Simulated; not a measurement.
**AlN: a prediction, then the measurements**

These are results of DFT PBE, scalar-relativistic, plane waves, PAW, not measurements.

Plane waves to 420 eV, a k mesh through Γ of 12×12×6 on the computed 4-atom cell and Gaussian smearing (0.02 eV); no spin polarisation.

Relaxed structure, symmetry kept:

```
CELL_PARAMETERS angstrom
3.13025 0.00000 0.00000
-1.56512 2.71087 0.00000
0.00000 0.00000 5.01799
ATOMIC_POSITIONS crystal
Al 0.33333 0.66667 0.99923
Al 0.66667 0.33333 0.49923
N 0.33333 0.66667 0.38077
N 0.66667 0.33333 0.88077
```

```
Space group                                                       : P6_3mc (No. 186)
Volume per atom                                                   : 10.65 Å³
Formation energy from the elements' standard states (uncorrected) : -1.368 eV/atom
Kohn–Sham band gap                                                : 4.03 eV
Löwdin character of the top 1 eV of the valence band              : N 2p 91 %, Al 3p 7 %
Löwdin character of the lowest 1 eV of the conduction band        : N 2s 36 %, Al 3p 25 %, Al 3s 25 %, N 2p 8 %, unprojected 5 %
Bader charges (e)                                                 : Al (2 in the cell) 2.43, N (2 in the cell) -2.43
```

**Measured values to compare with.**

A printed reference work, monograph reports, for a bulk crystal of AlN: lattice constant a 3.11197 ± 0.00002 Å.

From “Self-assembly of well-separated AlN nanowires directly on sputtered metallic TiN films”, 2019, arxiv:1910.07391, for a bulk crystal of AlN: lattice constant c 4.9808 Å.

“Structural and optical properties of self-assembled AlN nanowires grown on SiO2/Si substrates by molecular beam epitaxy”, 2024, arxiv:2402.00216 quotes, for a bulk crystal of AlN at 0 K: band gap 6.0343 eV (an exciton energy, a little under the gap).

Against the measured lattice constant a of AlN, 3.11197 Å (a printed reference work, monograph), the calculated 3.130 Å is off by +0.6 %. A measured lattice constant c of AlN is 4.9808 Å (quoted in the paper above); the calculated 5.018 Å misses it by +0.7 %. The calculation is for 0 K without zero-point motion. Against the measured band gap of AlN, 6.0343 eV (an exciton energy, a little under the gap; 0 K; quoted in the paper above), the calculated 4.03 eV is off by -2.00 eV. 2 values of this kind are on record (6.034 to 6.0343 eV); this one was drawn at random. Kohn–Sham gaps of semilocal functionals fall short of measured ones as a rule.

Time and hardware: 3 timed runs behind this took 1.9 to 46 s of wall time each, on one thread of Arm Neoverse V2 (where recorded). Of these: PBE single point, 46 s. Launch command of the longest: `dft run input.yaml --threads 1 --pin off --max-ram 2560MiB --backend cpu --events-out ev --progress --plain --runs-dir out`. Some hosts were shared with other jobs. The program was a development build.
